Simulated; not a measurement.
## NMR crystallography of BaLa2In2O7: given against relaxed positions

Start: a structure deposited in the COD, taken as it stands.

Space group P4_2/mnm (No. 136); a = 5.9141, c = 20.8310 Å.

```
site  Wyckoff  site symmetry       x       y       z
  Ba       4f           m.2m  0.2580  0.2580  0.0000
  La       8j            ..m  0.2711  0.2711  0.1842
  In       8j            ..m  0.2580  0.2580  0.3944
 O21       4e           2.mm  0.0000  0.0000  0.1310
 O25       8j            ..m  0.1860  0.1860  0.2960
 O33       4e           2.mm  0.0000  0.0000  0.4100
 O37       8h            2..  0.0000  0.5000  0.1130
 O45       4g           m.2m  0.7890  0.2110  0.0000
```

One atom of each set is listed.

Computed with an electronic-structure code: DFT, PBE, plane waves and PAW, scalar-relativistic, 420 eV cutoff, Γ-centred 4×4×1 k-points, Fermi–Dirac smearing 0.02 eV.

The largest force at the start is 2.4 eV/Å. Relaxing the ions at fixed cell moves them by 0.137 Å at most (atom 26, O) and 0.082 Å rms.

```json
{"site": "Ba", "moved (Å)": "0.009", "first shell before": "12 O at 2.76–3.48 Å", "first shell after": "4 O at 2.72–2.75 Å; also 6 O at 3.16–3.23 Å", "V_zz before (10²¹ V/m²)": "-13.31", "η before": "0.75"}
{"site": "La", "moved (Å)": "0.039", "first shell before": "7 O at 2.44–2.74 Å", "first shell after": "7 O at 2.30–2.74 Å", "V_zz before (10²¹ V/m²)": "-8.96", "η before": "0.75"}
{"site": "In", "moved (Å)": "0.098", "first shell before": "6 O at 2.09–2.21 Å", "first shell after": "6 O at 2.11–2.37 Å", "V_zz before (10²¹ V/m²)": "2.96", "η before": "0.79"}
{"site": "O21", "moved (Å)": "0.083", "first shell before": "2 In at 2.09 Å, angle 151°; also 2 La at 2.52 Å", "first shell after": "2 In at 2.14 Å, 2 La at 2.53 Å", "V_zz before (10²¹ V/m²)": "4.91", "η before": "0.05"}
{"site": "O25", "moved (Å)": "0.137", "first shell before": "1 In at 2.14 Å, 3 La at 2.44–2.50 Å", "first shell after": "3 La at 2.30–2.49 Å, 1 In at 2.37 Å", "V_zz before (10²¹ V/m²)": "1.25", "η before": "0.92"}
{"site": "O33", "moved (Å)": "0.007", "first shell before": "2 In at 2.18 Å, angle 163°", "first shell after": "2 In at 2.18 Å, angle 168°", "V_zz before (10²¹ V/m²)": "4.64", "η before": "0.33"}
{"site": "O37", "moved (Å)": "0.019", "first shell before": "2 In at 2.10 Å, angle 172°; also 2 La at 2.57 Å", "first shell after": "2 In at 2.11 Å, angle 165°; also 2 La at 2.57 Å", "V_zz before (10²¹ V/m²)": "4.77", "η before": "0.23"}
{"site": "O45", "moved (Å)": "0.112", "first shell before": "2 In at 2.21 Å, angle 167°", "first shell after": "2 In at 2.13 Å, angle 160°", "V_zz before (10²¹ V/m²)": "8.31", "η before": "0.11"}
```

(1) What are V_zz and η after the relaxation?

Results:

(1) 

| site | V_zz after | η after | change of V_zz |
| --- | --- | --- | --- |
| Ba | -14.20 | 0.28 | -0.89 |
| La | 9.12 | 0.90 | – |
| In | 5.34 | 0.58 | +2.38 |
| O21 | 5.18 | 0.32 | +0.27 |
| O25 | -1.38 | 0.68 | – |
| O33 | 6.09 | 0.07 | +1.45 |
| O37 | 5.78 | 0.01 | +1.01 |
| O45 | 8.02 | 0.06 | -0.29 |

The largest change of V_zz along a kept axis is on In, from 2.96 to 5.34. In per cent, |V_zz| changes by +7 on Ba, +81 on In, -4 to +31 on O (all sites that start above 0.5, bar those whose gradient vanishes or changes sign or whose main axis turns by over 40°). Where |V_zz| stays above 0.1 and the axes keep their order, η moves most on Ba, from 0.75 to 0.28. On La, O25 the largest principal value lies along another axis in the second run, so the two V_zz can't be compared directly.

Without spin–orbit coupling (the program notes it for Ba, In and La) the gradients can shift by some per cent, and by up to a factor of two, as the program warns.
Before: At this cell the principal stresses reach 6 GPa in size with PBE, which can matter for small gradients.
After: At this cell the principal stresses reach 5 GPa in size with PBE, which can matter for small gradients.

Cost: of two timed runs behind this (inputs of 48 atoms), the shorter needed 2.6 min of wall time and the longer 13 min, on one thread of Intel Xeon Platinum 8175M (Skylake/Cascade Lake). Launch command: `dft run input.yaml --threads 1 --pin off --max-ram 3072MiB --backend cpu --events-out ev --progress --plain --runs-dir out`. The hosts were shared, so the times are rough. The program was a development build.
